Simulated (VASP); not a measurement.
A run of VASP 6.6.1 is set up as follows.

File POSCAR:

```
MoSe2
1.0
    3.3077134323      0.0000000000      0.0000000000
   -1.6538567162      2.8645638633      0.0000000000
    0.0000000000      0.0000000000     21.2250000000
  Se              Mo
     2     1
Direct
     0.3333333300000021    0.6666666699999979    0.4218209995252921
     0.3333333300000021    0.6666666699999979    0.5781790004747080
     0.6666666699999979    0.3333333300000021    0.5000000000000000
```

File INCAR.step1:

```
SYSTEM = MoSe2
PREC = Accurate ; ENCUT = 600
EDIFF = 1E-8 ; ISMEAR = 0
SIGMA = 0.03 ; LREAL = .FALSE.
LASPH = .TRUE. ; NELM = 120
ALGO = Normal ; ISIF = 2
LWAVE = .FALSE. ; LCHARG = .FALSE.
METAGGA = R2SCAN ; LMIXTAU = .TRUE.
LUSE_VDW = .TRUE. ; IVDW_NL = 2
BPARAM = 11.95 ; CPARAM = 0.0093
LATTICE_CONSTRAINTS = .TRUE. .TRUE. .FALSE. ; KPAR = 2
IBRION = 2 ; NSW = 40
EDIFFG = -0.002
```

INCAR.step2

```
SYSTEM = MoSe2
PREC = Accurate ; ENCUT = 600
EDIFF = 1E-8 ; ISMEAR = 0
SIGMA = 0.03 ; LREAL = .FALSE.
LASPH = .TRUE. ; NELM = 120
ALGO = Normal ; ISIF = 2
LWAVE = .FALSE. ; LCHARG = .FALSE.
METAGGA = R2SCAN ; LMIXTAU = .TRUE.
LUSE_VDW = .TRUE. ; IVDW_NL = 2
BPARAM = 11.95 ; CPARAM = 0.0093
LATTICE_CONSTRAINTS = .TRUE. .TRUE. .FALSE. ; KPAR = 2
IBRION = 6 ; NFREE = 2
POTIM = 0.015 ; NSW = 1
```

File KPOINTS:

```
Automatic mesh
0
G
  12 12 1
  0 0 0
```

Potentials or basis: VASP PAW PBE potentials, release 64 (Se, Mo_sv).

The run is started by

```sh
$ cat potpaw_PBE.64/Se/POTCAR potpaw_PBE.64/Mo_sv/POTCAR > POTCAR
$ cp INCAR.step1 INCAR
$ mpirun -np 2 vasp_std > vasp.out
$ cp CONTCAR POSCAR
$ cp INCAR.step2 INCAR
$ mpirun -np 2 vasp_std > vasp.out
```

Q: Predict the highest phonon frequency at Γ, LO-TO splitting left out.

A: 356 cm⁻¹.

Phonon frequencies in cm⁻¹ (negative: imaginary):
| q point | frequencies |
| --- | --- |
| (0.000, 0.000, 0.000) | 0 0 0 168 168 245 287 287 356 |

Cost: the VASP run behind this took 2.4 h on 2 MPI ranks of Intel Xeon 6975P-C (Granite Rapids). The host was shared with other jobs.
